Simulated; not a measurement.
Level of theory: DFT PBE, scalar-relativistic, plane waves, PAW. Settings: cutoff 420 eV, Γ-centred meshes spaced at most about 0.3 Å⁻¹, and about 0.25 Å⁻¹ or finer for metals (2π included), Gaussian smearing. No spin polarisation.

Each guess is relaxed in cell and atoms at zero pressure, on a coarse mesh first where it starts far from rest and then on a converged one. The steps can't lower the symmetry of the start, but it can rise. Energies are static (0 K, no zero-point motion).

Two unrelaxed guesses for Nb3B2:

Guess 1.

```yaml
crystal:
  lattice:
    - [1.99411, -2.68918, 0.00000]
    - [1.99411, 2.68918, 0.00000]
    - [0.00000, 0.00000, 5.98399]
  atoms:
    - { symbol: Nb, position: [0.00000, 0.00000, 0.66493] }
    - { symbol: Nb, position: [0.00000, 0.00000, 0.33507] }
    - { symbol: Nb, position: [0.00000, 0.00000, 0.00000] }
    - { symbol: B, position: [0.00000, 0.50000, 0.00000] }
    - { symbol: B, position: [0.50000, 0.00000, 0.00000] }
```

Guess 2.

```yaml
crystal:
  lattice:
    - [4.10830, 0.00000, 0.00000]
    - [0.00000, 4.10830, 0.00000]
    - [0.00000, 0.00000, 4.10830]
  atoms:
    - { symbol: Nb, position: [0.50000, 0.00000, 0.00000] }
    - { symbol: Nb, position: [0.00000, 0.50000, 0.00000] }
    - { symbol: Nb, position: [0.00000, 0.00000, 0.50000] }
    - { symbol: B, position: [0.50000, 0.50000, 0.50000] }
    - { symbol: B, position: [0.00000, 0.00000, 0.00000] }
```

Task: Where do they end, and which end is lower?

Result: Guess 2 ends lower, by 0.79 eV/atom. Guess 1: Cmmm at 12.8 Å³/atom → Cmmm at 20.0 Å³/atom; Guess 2: Pm-3m at 13.9 Å³/atom → Pm-3m at 15.3 Å³/atom. Counting B atoms around Nb (those within 1.25 times the shortest such distance or 1.15 times the sum of covalent radii; a plus sign parts nearer from farther groups; the shortest distance is added where it is long for a bond; a slash parts the counts of unlike sites), the end of guess 1 has Nb 4/4+4 from 3.5 Å and the end of guess 2 has Nb 2. The end of guess 1 holds B–B chains (shortest 1.52 Å); in the end of guess 2 the shortest B–B distance is 3.67 Å. End of guess 1. Conventional cell: a = 3.032 Å, b = 8.804 Å, c = 7.500 Å. Around Nb on a site of symmetry mm2 lie 1 Nb at 2.28 Å and 1 Nb at 2.61 Å; Nb on a site of symmetry mmm has 4 B at 2.33 Å and 2 Nb at 2.61 Å; around B lie 2 B at 1.52 Å and 2 Nb at 2.33 Å. End of guess 2. Conventional cell: a = 4.241 Å. Around Nb lie 2 B at 2.12 Å, 4 B at 3.00 Å and 8 Nb at 3.00 Å; B on its first site is surrounded by 12 Nb at 3.00 Å; around B on its second site lie 6 Nb at 2.12 Å.

Ends held by symmetry can be saddle points. Neither end is the lowest form computed: that has space group P4/mbm (No. 127), is reached from a Materials Project cell and lies 1.20 eV/atom below the better end. Even the lowest of the cells shown lies +0.54 eV/atom against the elements. Some types were kept out of the candidates beforehand, so the set may lack a known form.
